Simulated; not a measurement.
## HfPt, one cell by several methods

```yaml
crystal:
  lattice:
    - [3.32978, 0.00000, 0.00000]
    - [0.00000, 3.32978, 0.00000]
    - [0.00000, 0.00000, 3.32978]
  atoms:
    - { symbol: Hf, position: [0.00000, 0.00000, 0.00000] }
    - { symbol: Pt, position: [0.50000, 0.50000, 0.50000] }
```

Atom numbers follow the list: Hf1, Pt2.

The conventional cell has a = 3.330 Å, b = 3.330 Å, c = 3.330 Å, α = 90.00°, β = 90.00°, γ = 90.00°. Around Hf (atom 1) lie 8 Pt at 2.88 Å. Pt (atom 2) has 8 Hf at 2.88 Å as nearest neighbours.

The cell is the one relaxed in the Materials Project (mp-11455), not relaxed further here; entries there can be hypothetical.

No spin–orbit coupling, which matters for the heavy atoms here.

All numbers are computed: DFT, r2SCAN, PAW with the program's default frozen-core files, scalar-relativistic; DFT, r2SCAN, all-electron PAW with datasets made for the crystal, scalar-relativistic; DFT, r2SCAN, all-electron LAPW, scalar-relativistic.

For PAW: a Γ-centred 11×11×11 k mesh, Fermi–Dirac smearing of 0.03 eV, cutoff 500 eV, no spin polarisation; the PAW files were made with PBE, and the program remakes their frozen cores for this functional. The crystal-made all-electron datasets (AE datasets) take a cutoff of 380 eV at this cell. LAPW targets a basis error of 0.25 meV/atom. The runs share mesh, smearing and spin set-up. Plane-wave (PAW) pressures include the program's estimate of the Pulay term.

Stress and pressure are positive in compression.

Levels count from the Fermi level.

```tsv
quantity	PAW	AE datasets	LAPW
pressure (GPa)	-2.28	-2.29	-2.31
highest filled level at M (eV)	-0.121	-0.123	-0.123
lowest empty level at M (eV)	1.898	1.898	1.898
highest filled level at Γ (eV)	-3.409	-3.406	-3.406
lowest empty level at Γ (eV)	1.211	1.211	1.211
```

Time and hardware: 3 timed runs behind this (inputs of 2 atoms) took 16 to 36 s of wall time each, on one thread (processor not recorded). Launch command: `dft run input.yaml --threads 1 --pin off --max-ram 2048MiB --backend cpu --events-out ev --progress --plain --runs-dir out`. The program was a development build.
